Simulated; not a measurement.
A crystal relaxed with r2SCAN in a plane-wave code has space group P-3m1 (No. 164) and a = 6.121 Å, c = 4.768 Å.

```json
{"atom": "Xx", "site": "2d", "x": "0.3333", "y": "0.6667", "z": "0.6977"}
{"atom": "Zr", "site": "1a", "x": "0.0000", "y": "0.0000", "z": "0.0000"}
{"atom": "F", "site": "6i", "x": "0.1593", "y": "0.8407", "z": "0.2309"}
```

The r2SCAN gap is indirect, 7.62 eV (k = (0, 0.281, -0.323) to Γ), below the direct gap of 7.63 eV at Γ. Least and direct gap differ so little that the kind isn't settled. The HSE06 gap is indirect, 9.140 eV (k = (0, 0.281, -0.323) to Γ), below the direct gap of 9.145 eV at Γ. Least and direct gap differ so little that the kind isn't settled. With PBE0 the valence top lies at k = (0, 0.281, -0.323) and the conduction bottom at Γ, 9.93 eV higher; the smallest vertical gap, at Γ, is 9.94 eV. Least and direct gap differ so little that the kind isn't settled. Meshes: r2SCAN 6×6×6, HSE06 6×6×4, PBE0 6×6×4. r2SCAN's ε∞ is 2.2 along x and y, 2.1 along z.

Question: Which element is Xx?
A. Li
B. Rb
C. Cs
D. Na

Answer: B. Xx is Rb: a 9-atom cell of Rb2ZrF6 started from a crystallographic database. Around Rb lie 12 F at 2.89–3.14 Å; around Zr lie 6 F at 2.02 Å; around F lie 1 Zr at 2.02 Å and 4 Rb at 2.89–3.14 Å.

No spin polarisation and no zero-point or thermal motion.

Where an edge lies off the special points, it is a point of the mesh or the k point where a search put PBE's edge or least direct gap, reused for the other functionals, whose own edges may lie a little apart.

Coordinates of k points refer to the reciprocal vectors of the primitive cell of the runs.

The meshes of the hybrids are coarse, so their gaps aren't converged to the digits shown.

Time and hardware: 7 timed runs behind this (inputs of 9 atoms) needed 9.6 s to 2.9 min of wall time each (median 42 s), on 2 threads of AMD EPYC 7R13 (Zen 3), plus one NVIDIA H100 GPU for 2 of the runs. Of these: PBE band structure, 9.6 s on 2 threads; r2SCAN relaxation, 42 s on 2 threads; PBE relaxation, 42 s on 2 threads; PBE0 single point, 2.9 min on one NVIDIA H100 GPU, with 2 threads. Each time covers all that its run computed. The hosts were shared, so the times are rough. The program was a development build.
